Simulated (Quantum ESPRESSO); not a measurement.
CuCl under changes of volume

One of the cells (21.250 Å³/atom); the others are scaled copies at fixed shape and fractional positions:

```
Cu Cl
1.0
     3.91000    0.00000    0.00000
    -1.95500    3.38616    0.00000
     0.00000    0.00000    6.42000
Cu Cl
2 2
Direct
  0.66667 0.33333 0.50000
  0.33333 0.66667 0.00000
  0.66667 0.33333 0.88500
  0.33333 0.66667 0.38500
```

- Program: Quantum ESPRESSO 7.5
- Functional: LDA
- Potentials or basis: GBRV 1.5 LDA
- Cutoff: 762 eV
- Density cutoff: 6095 eV
- k mesh: 8 × 8 × 4
- Occupations: fermi-dirac, width 0.05 eV
- Spin: no spin polarisation

```tsv
volume (Å³/atom)	energy over the lowest point (meV/atom)	pressure (GPa)	gap on the mesh (eV)
19.975	0.00	-6.6	0.39
20.400	17.87	-7.3	0.35
20.825	37.63	-7.9	0.32
21.250	?	?	?
21.675	81.76	-9.0	0.26
22.100	105.68	-9.4	0.24
22.525	130.58	-9.7	0.21
```

**Question.** What does the run at 21.250 Å³/atom give?

**Answer.** Energy over the lowest point 59.01 meV/atom; pressure -8.5 GPa; gap on the mesh 0.29 eV.

Worked out: A Birch-Murnaghan fit of order 3 (a polynomial in V^(-2/3)) to the other rows has no minimum within the range. It gives 59.01 meV/atom at 21.250 Å³/atom, against the run's 59.01, and -dE/dV = -8.3 GPa, against -8.5. A straight line through the other rows of the gap, of slope -1.46 eV per unit of ln V (its deformation potential), gives 0.29 eV, against the run's 0.29.

Energies are extrapolated to zero smearing.

Cost: 7 timed runs behind this (LDA single point; inputs of 4 atoms) took 28 to 34 s of wall time each (median 29 s), on 2 MPI ranks of AMD EPYC 9R45 (Zen 5). Launch command: `OMP_NUM_THREADS=1 mpirun -n 2 pw.x -nk 2 -in pw.in > pw.out`. The hosts were shared, so the times are rough.
